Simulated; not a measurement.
# YAlCu (P-62m): the equilibrium volume, part 2 of 2

At what volume is YAlCu (P-62m) free of pressure?

DFT PBE, scalar-relativistic, plane waves, PAW.

**3. Full relaxation**

input.yaml

```yaml
crystal:
  lattice:
    - [4.0443893576, 0.0, 0.0]
    - [0.0, 6.062317889, 3.500207778]
    - [0.0, -6.062317889, 3.500207778]
  atoms:
    - { symbol: "Y", position: [0.0, 1.000006817, 0.4160407654] }
    - { symbol: "Y", position: [0.0, 0.5839693141, 0.5839693141] }
    - { symbol: "Y", position: [0.0, 0.4160407654, 1.000006817] }
    - { symbol: Al, position: [0.5, 6.8861e-06, 0.7661087436] }
    - { symbol: Al, position: [0.5, 0.2338918099, 0.2338918099] }
    - { symbol: Al, position: [0.5, 0.7661087436, 6.8861e-06] }
    - { symbol: Cu, position: [0.5, 0.3333301051, 0.6666623287] }
    - { symbol: Cu, position: [0.5, 0.6666623287, 0.3333301051] }
    - { symbol: Cu, position: [0.0, 0.9999975501, 0.9999975501] }
basis:
  ecutwfc: 420
kpoints:
  mp_grid: { grid: [8, 6, 6] }
hamiltonian:
  xc: pbe
scf:
  occupations: { method: gaussian, width: 0.05 }
output:
  forces: true
  stress: true
  eigenvalues: true
relax:
  adjacent_minimum: "off"
  f_tol: 0.01
  max_steps: 50
  cell: { stress_tol: 0.1 }
```

The run is started by

```console
> dft run input.yaml --threads 8 --pin off --max-ram 14336MiB --backend cpu --events-out ev --progress --plain --runs-dir out
```

Output:

```text
Warning: 8 symmetry operations that the atoms keep within the bar at which the run's group was sought (crystal.symmetry.tolerance 1.0e-5, or twice it) were not taken beside the 4 unitary ones that the detection took (of a slab, those that keep its plane). If the more symmetric cell is meant, write the vectors of crystal.lattice to more decimals, or, with the positions in fractional coordinates, give it by lengths and angles (which lays the cell in the standard orientation, to which the deck's other Cartesian keys then refer), with the lengths that are meant to be equal typed equal, the angles likewise, and each angle that the symmetry fixes typed at its exact value (of a frozen-density pass: in the run whose state it reads). The detection then takes those 8 too, where the atoms keep them as a group. The lattice (crystal.lattice as typed, or as saved on a frozen-density pass laid at its state's geometry) misses each of them by more than the tolerance, the farthest off changing a squared length by the fraction 6.3e-5. The run does not impose them: its cell is that one, or, where this deck is also told that its lattice was moved onto its group, that cell laid onto the operations that were taken. If the cell is strained on purpose, what lies past the tolerance is rightly left out.
Warning: RAYON_NUM_THREADS=8 ignored (pool sized by the plan → 8); use --threads N
[... 10 set-up lines as earlier in the session ...]
Crystal: 9 atoms, lattice volume = 171.639 Å³
Basis set: ecut = 420 eV, 3379 PW (Γ), exchange–correlation on 60×96×96 points (8 copies of the dense FFT grid, shifted against one another)
Bands: 60, of which v1, the nominal top of the filled ones, is band 50 counted from 1 (49 counted from 0)
[... 2 set-up lines as earlier in the session ...]
k-points: 65 of 288 (time reversal used)
[... 10 set-up lines as earlier in the session ...]
SCF iter   1: F=—  HF=-33038.276270 eV  |F-HF|=—  |Δ(HF+E_count)|=         —  Δρ=3.47e-3  dr2=2.72e-2  ethr=1.77e-3  ⟨swp⟩=6.4  Hψ=15108  notcnv=0  defer=8
preconditioner: auto → Kerker (q_TF=auto, 2.489 Å⁻¹)  [metal: Δε(μ)=0.000 eV  Ē_g=10.249 eV  σ=0.050 eV  W_gap=0.00  n_scr=44 (ndim 8)  ℏωp=23.5 eV  f_vac=0.000  D(μ)=6.78/eV (n_scr^D=56)]
SCF iter   2: F=—  HF=-33038.275459 eV  |F-HF|=—  |Δ(HF+E_count)|=   8.11e-4  Δρ=1.24e-3  dr2=6.75e-3  ethr=2.75e-5  ⟨swp⟩=2.0  Hψ=6585  notcnv=0  defer=60
SCF iter   3: F=—  HF=-33038.274505 eV  |F-HF|=—  |Δ(HF+E_count)|=   9.54e-4  Δρ=1.01e-3  dr2=3.25e-3  ethr=6.82e-6  ⟨swp⟩=2.0  Hψ=4941  notcnv=0  defer=60
SCF iter   4: F=—  HF=-33038.274068 eV  |F-HF|=—  |Δ(HF+E_count)|=   4.37e-4  Δρ=1.57e-4  dr2=4.02e-5  ethr=3.28e-6  ⟨swp⟩=2.0  Hψ=5032  notcnv=0  defer=60
SCF iter   5: F=—  HF=-33038.274034 eV  |F-HF|=—  |Δ(HF+E_count)|=   3.36e-5  Δρ=1.15e-4  dr2=1.91e-5  ethr=4.06e-8  ⟨swp⟩=2.0  Hψ=5668  notcnv=0  defer=60
SCF iter   6: F=—  HF=-33038.274032 eV  |F-HF|=—  |Δ(HF+E_count)|=   2.01e-6  Δρ=6.04e-5  dr2=3.84e-6  ethr=1.93e-8  ⟨swp⟩=2.0  Hψ=5117  notcnv=0  defer=60
SCF iter   7: F=—  HF=-33038.274031 eV  |F-HF|=—  |Δ(HF+E_count)|=   6.94e-7  Δρ=1.74e-5  dr2=6.28e-7  ethr=3.88e-9  ⟨swp⟩=2.0  Hψ=6403  notcnv=0  defer=60
SCF iter   8: F=-33038.274031 eV  HF=-33038.274031 eV  |F-HF|=4.17e-8  |Δ(HF+E_count)|=   2.77e-8  Δρ=5.94e-6  dr2=9.33e-8  ethr=1.01e-10  ⟨swp⟩=8.3  Hψ=16340  notcnv=0
SCF 1 converged in 8 iterations: F = -33038.274031 eV  dr2 = 9.33e-8
relax step   1: F+E_penalty+E_count = -33038.27403136 eV  Δ(F+E_penalty+E_count) = +0.000e0 eV  max|allowed force component| = 9.282e-2 eV/Å  Δτ_max = 0.0000 Å  P = +0.776 GPa  Ω = 171.639 Å³  (8 SCF iters, dr2 threshold 1.00e-7 eV, accepted)
Crystal: 9 atoms, lattice volume = 174.002 Å³
Basis set: ecut = 420 eV, 3391 PW (Γ), exchange–correlation on 60×96×96 points (8 copies of the dense FFT grid, shifted against one another)
Initial density: handed on by an earlier stage of this run
Initial wavefunctions: those handed on with the density
iter 1 solved again at ethr=5.17e-5 eV; its pass at ethr=3.10e-3 eV (dr2=5.11e-2 eV) is discarded
SCF iter   1: F=—  HF=-33038.292593 eV  |F-HF|=—  |Δ(HF+E_count)|=         —  Δρ=5.82e-3  dr2=5.20e-2  ethr=5.17e-5  ⟨swp⟩=2.2  Hψ=17385  notcnv=0
preconditioner: auto → Kerker (q_TF=auto, 2.484 Å⁻¹)  [metal: Δε(μ)=0.014 eV  Ē_g=10.244 eV  σ=0.050 eV  W_gap=0.15  n_scr=44 (ndim 8)  ℏωp=23.4 eV  f_vac=0.000  D(μ)=6.86/eV (n_scr^D=56)]
SCF iter   2: F=—  HF=-33038.286073 eV  |F-HF|=—  |Δ(HF+E_count)|=   6.52e-3  Δρ=1.07e-3  dr2=3.03e-3  ethr=5.17e-5  ⟨swp⟩=2.0  Hψ=5848  notcnv=0
SCF iter   3: F=—  HF=-33038.284900 eV  |F-HF|=—  |Δ(HF+E_count)|=   1.17e-3  Δρ=9.24e-4  dr2=2.32e-3  ethr=3.06e-6  ⟨swp⟩=2.0  Hψ=6598  notcnv=0
SCF iter   4: F=—  HF=-33038.284515 eV  |F-HF|=—  |Δ(HF+E_count)|=   3.84e-4  Δρ=2.38e-4  dr2=6.69e-5  ethr=2.34e-6  ⟨swp⟩=2.0  Hψ=5225  notcnv=0
SCF iter   5: F=—  HF=-33038.284502 eV  |F-HF|=—  |Δ(HF+E_count)|=   1.38e-5  Δρ=1.74e-4  dr2=3.33e-5  ethr=6.76e-8  ⟨swp⟩=2.0  Hψ=7087  notcnv=0
SCF iter   6: F=—  HF=-33038.284494 eV  |F-HF|=—  |Δ(HF+E_count)|=   8.12e-6  Δρ=3.53e-5  dr2=2.07e-6  ethr=3.37e-8  ⟨swp⟩=2.0  Hψ=6726  notcnv=0
SCF iter   7: F=-33038.284495 eV  HF=-33038.284495 eV  |F-HF|=9.57e-8  |Δ(HF+E_count)|=   1.12e-6  Δρ=7.24e-6  dr2=1.74e-7  ethr=9.09e-10  ⟨swp⟩=6.4  Hψ=15299  notcnv=0
SCF 2 converged in 7 iterations: F = -33038.284495 eV  dr2 = 1.74e-7
relax step   2: F+E_penalty+E_count = -33038.28449454 eV  Δ(F+E_penalty+E_count) = -1.046e-2 eV  max|allowed force component| = 6.106e-2 eV/Å  Δτ_max = 0.0208 Å  P = -0.332 GPa  Ω = 174.002 Å³  energy of the carried Pulay correction = -5.315e-4 eV  (7 SCF iters, dr2 threshold 9.00e-7 eV, accepted)
Crystal: 9 atoms, lattice volume = 173.370 Å³
iter 1 solved again at ethr=7.24e-6 eV; its pass at ethr=3.10e-3 eV (dr2=7.16e-3 eV) is discarded
SCF iter   1: F=—  HF=-33038.288023 eV  |F-HF|=—  |Δ(HF+E_count)|=         —  Δρ=1.78e-3  dr2=6.84e-3  ethr=7.24e-6  ⟨swp⟩=2.1  Hψ=14096  notcnv=0
preconditioner: auto → Kerker (q_TF=auto, 2.485 Å⁻¹)  [metal: Δε(μ)=0.015 eV  Ē_g=10.200 eV  σ=0.050 eV  W_gap=0.17  n_scr=44 (ndim 8)  ℏωp=23.4 eV  f_vac=0.000  D(μ)=6.54/eV (n_scr^D=56)]
SCF iter   2: F=—  HF=-33038.287240 eV  |F-HF|=—  |Δ(HF+E_count)|=   7.83e-4  Δρ=4.37e-4  dr2=1.39e-3  ethr=6.91e-6  ⟨swp⟩=2.0  Hψ=4477  notcnv=0
SCF iter   3: F=—  HF=-33038.287002 eV  |F-HF|=—  |Δ(HF+E_count)|=   2.39e-4  Δρ=3.69e-4  dr2=6.04e-4  ethr=1.41e-6  ⟨swp⟩=2.4  Hψ=5188  notcnv=0
SCF iter   4: F=—  HF=-33038.286904 eV  |F-HF|=—  |Δ(HF+E_count)|=   9.78e-5  Δρ=1.33e-4  dr2=3.21e-5  ethr=6.10e-7  ⟨swp⟩=2.0  Hψ=5018  notcnv=0
SCF iter   5: F=—  HF=-33038.286879 eV  |F-HF|=—  |Δ(HF+E_count)|=   2.46e-5  Δρ=6.43e-5  dr2=5.77e-6  ethr=3.24e-8  ⟨swp⟩=2.0  Hψ=5468  notcnv=0
SCF iter   6: F=-33038.286878 eV  HF=-33038.286878 eV  |F-HF|=1.95e-8  |Δ(HF+E_count)|=   1.08e-6  Δρ=1.72e-5  dr2=3.44e-7  ethr=5.63e-10  ⟨swp⟩=4.3  Hψ=16832  notcnv=0
SCF 3 converged in 6 iterations: F = -33038.286878 eV  dr2 = 3.44e-7
relax step   3: F+E_penalty+E_count = -33038.28687801 eV  Δ(F+E_penalty+E_count) = -2.383e-3 eV  max|allowed force component| = 1.311e-2 eV/Å  Δτ_max = 0.0104 Å  P = -0.069 GPa  Ω = 173.370 Å³  energy of the carried Pulay correction = -3.901e-4 eV  (6 SCF iters, dr2 threshold 5.58e-7 eV, accepted)
Crystal: 9 atoms, lattice volume = 173.245 Å³
iter 1 solved again at ethr=2.14e-7 eV; its pass at ethr=3.10e-3 eV (dr2=2.12e-4 eV) is discarded
SCF iter   1: F=—  HF=-33038.287126 eV  |F-HF|=—  |Δ(HF+E_count)|=         —  Δρ=3.54e-4  dr2=2.01e-4  ethr=2.14e-7  ⟨swp⟩=2.4  Hψ=16410  notcnv=0
preconditioner: auto → Kerker (q_TF=auto, 2.485 Å⁻¹)  [metal: Δε(μ)=0.012 eV  Ē_g=10.213 eV  σ=0.050 eV  W_gap=0.13  n_scr=44 (ndim 8)  ℏωp=23.4 eV  f_vac=0.000  D(μ)=6.45/eV (n_scr^D=56)]
SCF iter   2: F=—  HF=-33038.287112 eV  |F-HF|=—  |Δ(HF+E_count)|=   1.43e-5  Δρ=7.82e-5  dr2=2.31e-5  ethr=2.03e-7  ⟨swp⟩=2.0  Hψ=4856  notcnv=0
SCF iter   3: F=—  HF=-33038.287059 eV  |F-HF|=—  |Δ(HF+E_count)|=   5.31e-5  Δρ=7.42e-5  dr2=1.57e-5  ethr=2.34e-8  ⟨swp⟩=2.0  Hψ=6843  notcnv=0
SCF iter   4: F=—  HF=-33038.287056 eV  |F-HF|=—  |Δ(HF+E_count)|=   2.83e-6  Δρ=1.80e-5  dr2=7.03e-7  ethr=1.58e-8  ⟨swp⟩=2.0  Hψ=5017  notcnv=0
SCF iter   5: F=—  HF=-33038.287056 eV  |F-HF|=—  |Δ(HF+E_count)|=   3.51e-8  Δρ=1.68e-5  dr2=3.58e-7  ethr=7.10e-10  ⟨swp⟩=2.0  Hψ=7121  notcnv=0
SCF iter   6: F=-33038.287056 eV  HF=-33038.287056 eV  |F-HF|=2.74e-9  |Δ(HF+E_count)|=   7.68e-8  Δρ=2.78e-6  dr2=1.05e-8  ethr=5.46e-11  ⟨swp⟩=3.0  Hψ=14645  notcnv=0
SCF 4 converged in 6 iterations: F = -33038.287056 eV  dr2 = 1.05e-8
relax step   4: F+E_penalty+E_count = -33038.28705599 eV  Δ(F+E_penalty+E_count) = -1.780e-4 eV  max|allowed force component| = 1.431e-2 eV/Å  Δτ_max = 0.0024 Å  P = -0.012 GPa  Ω = 173.245 Å³  energy of the carried Pulay correction = -3.620e-4 eV  (6 SCF iters, dr2 threshold 5.41e-8 eV, accepted)
Crystal: 9 atoms, lattice volume = 173.247 Å³
iter 1 solved again at ethr=9.14e-8 eV; its pass at ethr=3.10e-3 eV (dr2=9.04e-5 eV) is discarded
SCF iter   1: F=—  HF=-33038.287163 eV  |F-HF|=—  |Δ(HF+E_count)|=         —  Δρ=1.55e-4  dr2=9.17e-5  ethr=9.14e-8  ⟨swp⟩=2.1  Hψ=16786  notcnv=0
preconditioner: auto → Kerker (q_TF=auto, 2.485 Å⁻¹)  [metal: Δε(μ)=0.012 eV  Ē_g=10.216 eV  σ=0.050 eV  W_gap=0.14  n_scr=44 (ndim 8)  ℏωp=23.4 eV  f_vac=0.000  D(μ)=6.41/eV (n_scr^D=56)]
SCF iter   2: F=—  HF=-33038.287115 eV  |F-HF|=—  |Δ(HF+E_count)|=   4.88e-5  Δρ=7.80e-5  dr2=4.02e-5  ethr=9.14e-8  ⟨swp⟩=1.4  Hψ=4058  notcnv=0
SCF iter   3: F=—  HF=-33038.287111 eV  |F-HF|=—  |Δ(HF+E_count)|=   3.10e-6  Δρ=9.48e-5  dr2=1.17e-5  ethr=4.06e-8  ⟨swp⟩=2.0  Hψ=5311  notcnv=0
SCF iter   4: F=—  HF=-33038.287106 eV  |F-HF|=—  |Δ(HF+E_count)|=   5.83e-6  Δρ=1.06e-5  dr2=4.14e-7  ethr=1.18e-8  ⟨swp⟩=2.0  Hψ=6825  notcnv=0
SCF iter   5: F=—  HF=-33038.287105 eV  |F-HF|=—  |Δ(HF+E_count)|=   8.91e-8  Δρ=1.05e-5  dr2=1.33e-7  ethr=4.18e-10  ⟨swp⟩=2.0  Hψ=5562  notcnv=0
SCF iter   6: F=-33038.287105 eV  HF=-33038.287105 eV  |F-HF|=1.94e-8  |Δ(HF+E_count)|=   2.39e-8  Δρ=3.02e-6  dr2=1.20e-8  ethr=1.29e-11  ⟨swp⟩=3.1  Hψ=14953  notcnv=0
SCF 5 converged in 6 iterations: F = -33038.287105 eV  dr2 = 1.20e-8
relax step   5: F+E_penalty+E_count = -33038.28710544 eV  Δ(F+E_penalty+E_count) = -4.945e-5 eV  max|allowed force component| = 6.461e-3 eV/Å  Δτ_max = 0.0032 Å  P = -0.006 GPa  Ω = 173.247 Å³  energy of the carried Pulay correction = -3.625e-4 eV  (6 SCF iters, dr2 threshold 1.28e-8 eV, accepted)
Basis set: ecut = 420 eV, 3391 PW (Γ), exchange–correlation on 54×96×96 points (8 copies of the dense FFT grid, shifted against one another)
Initial wavefunctions: pseudopotential atomic-orbital guess (no wavefunctions were taken with the density)
iter 1 solved again at ethr=5.49e-7 eV; its pass at ethr=3.10e-3 eV (dr2=5.44e-4 eV) is discarded
SCF iter   1: F=—  HF=-33038.287147 eV  |F-HF|=—  |Δ(HF+E_count)|=         —  Δρ=2.38e-4  dr2=2.10e-6  ethr=5.49e-7  ⟨swp⟩=3.0  Hψ=23717  notcnv=0
preconditioner: auto → Kerker (q_TF=auto, 2.485 Å⁻¹)  [metal: Δε(μ)=0.012 eV  Ē_g=10.215 eV  σ=0.050 eV  W_gap=0.13  n_scr=44 (ndim 8)  ℏωp=23.4 eV  f_vac=0.000  D(μ)=6.42/eV (n_scr^D=56)]
SCF iter   2: F=—  HF=-33038.287406 eV  |F-HF|=—  |Δ(HF+E_count)|=   2.59e-4  Δρ=1.21e-4  dr2=5.42e-7  ethr=2.12e-9  ⟨swp⟩=2.0  Hψ=6130  notcnv=0
SCF iter   3: F=—  HF=-33038.287506 eV  |F-HF|=—  |Δ(HF+E_count)|=   9.92e-5  Δρ=5.58e-6  dr2=2.66e-8  ethr=5.47e-10  ⟨swp⟩=1.0  Hψ=3900  notcnv=0
SCF iter   4: F=—  HF=-33038.287506 eV  |F-HF|=—  |Δ(HF+E_count)|=   2.49e-8  Δρ=6.37e-7  dr2=7.27e-10  ethr=2.69e-11  ⟨swp⟩=2.0  Hψ=5092  notcnv=0
iter 5 did not close the SCF: its close was put off for the readings that it lacked (scf_convergence_deferred on its scf_iter line)
SCF iter   5: F=-33038.287506 eV  HF=-33038.287506 eV  |F-HF|=1.02e-10  |Δ(HF+E_count)|=  1.02e-10  Δρ=2.61e-7  dr2=1.75e-10  ethr=1.00e-12  ⟨swp⟩=1.2  Hψ=3919  notcnv=0
SCF iter   6: F=-33038.287506 eV  HF=-33038.287506 eV  |F-HF|=7.28e-12  |Δ(HF+E_count)|=  1.46e-11  Δρ=8.35e-8  dr2=1.26e-11  ethr=1.00e-12  ⟨swp⟩=3.2  Hψ=12339  notcnv=0
SCF 6 converged in 6 iterations: F = -33038.287506 eV  dr2 = 1.26e-11
relax step   6: F+E_penalty+E_count = -33038.28750567 eV  Δ(F+E_penalty+E_count) = -4.002e-4 eV  max|allowed force component| = 6.248e-3 eV/Å  Δτ_max = 0.0000 Å  P = -0.004 GPa  Ω = 173.247 Å³  stress off target by 5.49e-3 GPa  SCF on the basis re-selected at this cell (its energy is not comparable with the rows above)  (6 SCF iters)
basis re-selected at this cell: Δ(F+E_penalty+E_count) = -4.002e-4 eV, ΔP = +0.002 GPa vs the last step (what re-selecting the basis moved, of the pressure what is left beyond the Pulay correction that the steps carried, after the strain that the cell walked since its last selection, with what the two solves' SCF thresholds leave and, on support functions, any second-order correction that the steps lacked; it is no measure of the basis error at this ecutwfc). The dense FFT grid was sized anew with the basis: this SCF ran on 27×48×48 points, the steps before it on 30×48×48, so part of this shift can come from that change (see relax.cell in the input reference). This SCF's stress stands 5.49e-3 GPa from its target on what of the cell is left free (relax.cell.stress_tol is 1.00e-1 GPa) and its largest allowed force component is 6.25e-3 eV/Å (relax.f_tol is 1.00e-2 eV/Å): within both
SCF converged after 6 iterations
Free energy (F): -33038.287506 eV
Harris-Foulkes:  -33038.287506 eV  (|F-HF|=7.28e-12)
Internal energy: -33038.279484 eV  (E = F + TS)
E sigma→0 (E₀):  -33038.283495 eV
Entropy (-TS):   -0.008022 eV (-0.891 meV/atom)
Fermi energy:    10.928227 eV
--- Per-component energies (eV) ---
  E_band       = -1681.800447
  E_kinetic    = 1884.238627
  E_local      = -18680.716914  (includes V_loc(G=0)·N_el)
  E_nonlocal   = 1334.058692
  E_hartree    = 8159.994146
  E_xc         = -910.265647
  E_vxc        = -1033.953154  (∫ρ·V_xc dr)
  E_paw        = -14855.246796  (= ΣΔE_a)
  E_vpaw       = -1505.417290  (= ΣTr[D̂ρ^β])
  E_aug_tail   = 0.000875  (compensation charges beyond the density's cutoff)
  E_ewald      = -9970.342466
  E_smearing   = -0.008022  (= −TS)
  E_closure    = 0.000000  (closes the sum)
  Σ components = -33038.287506   (vs F -33038.287506, Δ=0.00e0)
--- Forces (eV/Å), atoms counted from 1 ---
  atom   1  Y     -0.00000000     0.00056244    -0.00035820
  atom   2  Y      0.00000000     0.00000000     0.00064225
  atom   3  Y     -0.00000000    -0.00056244    -0.00035820
  atom   4  Al     0.00000000     0.00540575    -0.00308837
  atom   5  Al     0.00000000     0.00000000     0.00624845
  atom   6  Al     0.00000000    -0.00540575    -0.00308837
  atom   7  Cu     0.00000000    -0.00000077     0.00001135
  atom   8  Cu     0.00000000     0.00000077     0.00001135
  atom   9  Cu     0.00000000     0.00000000    -0.00002025
  max |Σ_I F_I| component: 7.47e-9 eV/Å
--- Stress (GPa, compression-positive) ---
       -0.005495       0.000000       0.000000
        0.000000      -0.002827       0.000000
        0.000000       0.000000      -0.002913
  P = ⅓ Tr σ = -0.0037 GPa (-0.037 kbar)
--- Band table (eV; the first three rows and the last of 65) ---
  k-point 0: bands = ["-102.2657", "-102.0665", "-102.0665", "-59.6656", "-59.5941", "-59.5941", "-59.4664", "-59.4664", "-59.4013", "-59.4013", "-59.4012", "-59.4012", "-31.4259", "-31.4013", "-31.4013", "-11.6194", "-11.5418", "-11.5418", "-11.4260", "-11.4167", "-11.3881", "-11.3881", "-11.3166", "-11.3166", "2.5411", "5.7965", "6.0840", "6.0840", "7.2630", "7.2908", "7.2908", "7.3428", "7.3428", "7.4943", "7.5685", "7.5973", "7.5973", "7.6395", "7.6395", "7.8280", "7.8280", "8.0940", "8.2533", "8.2533", "8.3447", "8.3447", "11.2128", "11.2705", "11.4252", "11.7324", "11.7324", "12.3052", "12.3052", "12.4413", "12.4413", "12.5842", "13.2688", "14.1409", "14.8080", "14.8080"]
  k-point 1: bands = ["-102.2657", "-102.0665", "-102.0665", "-59.6656", "-59.5941", "-59.5941", "-59.4664", "-59.4664", "-59.4013", "-59.4013", "-59.4012", "-59.4012", "-31.4244", "-31.4028", "-31.4014", "-11.6134", "-11.5412", "-11.5231", "-11.4257", "-11.4237", "-11.3903", "-11.3882", "-11.3306", "-11.3204", "2.6399", "5.3500", "5.9764", "6.3532", "7.0950", "7.2795", "7.3288", "7.3549", "7.3619", "7.5516", "7.5643", "7.5768", "7.6086", "7.6370", "7.6378", "7.8116", "7.8216", "7.8914", "7.9949", "8.2559", "8.8374", "9.1185", "11.0269", "11.1354", "11.3126", "11.4216", "11.5920", "12.2631", "12.2991", "12.4808", "12.4812", "13.1426", "13.1460", "14.0435", "14.7736", "14.9376"]
  k-point 2: bands = ["-102.2657", "-102.0665", "-102.0665", "-59.6656", "-59.5941", "-59.5941", "-59.4664", "-59.4664", "-59.4013", "-59.4013", "-59.4012", "-59.4012", "-31.4206", "-31.4065", "-31.4014", "-11.5981", "-11.5320", "-11.4778", "-11.4553", "-11.4178", "-11.3961", "-11.3883", "-11.3672", "-11.3266", "2.8902", "4.7563", "5.8135", "6.3661", "7.0654", "7.3031", "7.3588", "7.3806", "7.4023", "7.5146", "7.5712", "7.5924", "7.6337", "7.6459", "7.7444", "7.7625", "7.8066", "7.8080", "7.8618", "8.5036", "9.5644", "10.0995", "10.3168", "10.7802", "11.1373", "11.4727", "11.4995", "11.7684", "12.0174", "12.2717", "12.8835", "13.5557", "13.9686", "14.2837", "14.6372", "15.0824"]
  k-point 64: bands = ["-102.2657", "-102.0664", "-102.0664", "-59.6657", "-59.5941", "-59.5941", "-59.4665", "-59.4665", "-59.4013", "-59.4012", "-59.4012", "-59.4012", "-31.4116", "-31.4038", "-31.3960", "-11.5684", "-11.5418", "-11.5226", "-11.5033", "-11.4876", "-11.4769", "-11.4199", "-11.3954", "-11.3198", "4.4171", "5.6975", "5.9349", "6.3780", "7.0383", "7.2699", "7.3793", "7.4014", "7.5995", "7.6205", "7.6216", "7.6426", "7.7125", "7.7589", "7.7622", "7.8062", "7.8260", "7.9221", "8.0154", "8.3263", "8.7098", "9.4363", "9.6500", "9.8950", "10.2040", "10.2680", "10.3976", "11.9959", "12.2216", "12.2845", "12.7078", "13.5203", "13.5844", "13.7700", "13.9706", "14.7141"]
--- Relaxed structure (5 steps of the walk, 5 accepted, 1 SCFs on fresh bases) ---
  F+E_penalty+E_count = -33038.28750567 eV   max|allowed force component| = 6.248e-3 eV/Å   (the final SCF, on the basis selected at the relaxed cell)
  cell:  # Å, volume = 173.2471 Å³
    - [3.998482070188244, 0.0, 0.0]
    - [0.0, 6.125625133479252, 3.536635575291939]
    - [0.0, -6.125625133479252, 3.536635575291939]
  atoms:
    - { symbol: Y, position: [-2.3148511738340744e-36, 1.0000024700224113, 0.4150562088748642] }
    - { symbol: Y, position: [6.6138604966687826e-37, 0.5849477004807274, 0.5849477004807274] }
    - { symbol: Y, position: [-2.3148511738340744e-36, 0.4150562088748642, 1.0000024700224113] }
    - { symbol: Al, position: [0.5, 6.981525013660672e-7, 0.7642885197711331] }
    - { symbol: Al, position: [0.5, 0.23571378233010612, 0.23571378233010612] }
    - { symbol: Al, position: [0.5, 0.7642885197711331, 6.981525013660672e-7] }
    - { symbol: Cu, position: [0.5, 0.3333347284616657, 0.666668201726063] }
    - { symbol: Cu, position: [0.5, 0.666668201726063, 0.3333347284616657] }
    - { symbol: Cu, position: [6.6138604966687826e-37, 1.0000020101805278, 1.0000020101805278] }
```

Wall time 33 s (8 threads of Intel Xeon Platinum 8488C (Sapphire Rapids), shared host); peak memory 1.1 GiB.

Relaxation path:

```csv
step,energy from step 1 (meV/atom),largest force component (eV/Å),pressure (GPa),volume (Å³/atom)
1,0.0,0.093,0.78,19.071
2,-1.2,0.061,-0.33,19.334
3,-1.4,0.013,-0.07,19.263
4,-1.4,0.014,-0.01,19.249
5,-1.5,0.006,-0.01,19.250
6,-1.5,0.006,0.00,19.250
```

Step 1 is the start. Step 6 repeats the geometry before it on a plane-wave basis chosen anew for the final cell, which leaves the energy as it was.

Result: volume 19.250 Å³/atom, pressure 0.00 GPa, a metal on this mesh.

**4. The cell, before and after**

How the cell compares, before and after:

| cell as typed | before | after | change |
| --- | --- | --- | --- |
| a (Å) | 4.044 | 3.998 | -1.1 % |
| b (Å) | 7.000 | 7.073 | +1.0 % |
| c (Å) | 7.000 | 7.073 | +1.0 % |
| volume (Å³/atom) | 19.071 | 19.250 | +0.9 % |
| shortest distance (Å) | 2.602 | 2.603 | 0 % |
| space group | P-62m | P-62m | same |

**5. What came out**

What follows sums up all 2 parts. Changes of volume or cell count from the first structure of part 1.

| quantity | value |
| --- | --- |
| volume | 19.250 Å³/atom |
| pressure | 0.00 GPa |
| conventional cell | a = 7.073 Å, b = 7.073 Å, c = 3.998 Å, α = 90.00°, β = 90.00°, γ = 120.00° |
| gap on the mesh | none (metal) |

In words: Over the 2 runs shown the cell moved from 19.07 to 19.25 Å³/atom, a change of +0.9 %, where the pressure is zero within 0.01 GPa.
